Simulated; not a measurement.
**ScGa3: strain energy, fitted**

ScGa3, Pm-3m, a = 4.075 Å. The structure is a COD entry; whether it is the stable form wasn't checked. The program: r2SCAN, PAW, 500 eV, Γ-centred 14×14×14 mesh on 4 atoms, Gaussian smearing 0.10 eV; no spin polarisation. Series: equal strain along all axes, cell held, atoms fixed by symmetry; x is the strain in per cent. y is the free energy over the unstrained cell, V0 = 16.922 Å³/atom.

```
x (%) y (meV/atom)
 -3.0         36.90
 -2.0         15.34
 -1.0          3.38
  0.0          0.00
  1.0          4.34
  2.0             ?
  3.0         33.40
```

Fit y = c2 x² + c3 x³ to the other rows, turn c2 into a modulus, and predict the missing energy.

Least squares on the rows shown. y = 3.8881 x² − 0.060264 x³. In eV per unit strain² c2 is 38.88; the stiffness is B for this strain (E = 9/2 B V0 ε², shape held): 2 × 38.88 × 160.2 / (9 × 16.922) = 82 GPa. The unstrained cell keeps some stress along the strain, worth a slope of 0.61 meV/atom per %, which the form leaves out. With a term in x⁴ added, the coefficient of x² becomes 3.626, 7 % less, which shows how far this figure hangs on the form. At x = 2.0 the fit asked for gives 15.07 meV/atom. The run gave 15.69 meV/atom, so the fit is 0.62 meV/atom too low, within twice the rms miss on the fitted rows (0.48 meV/atom).

Cost: 7 runs of about 1.7 core-minutes in all, on Intel Xeon 6975P-C (Granite Rapids) (shared hosts).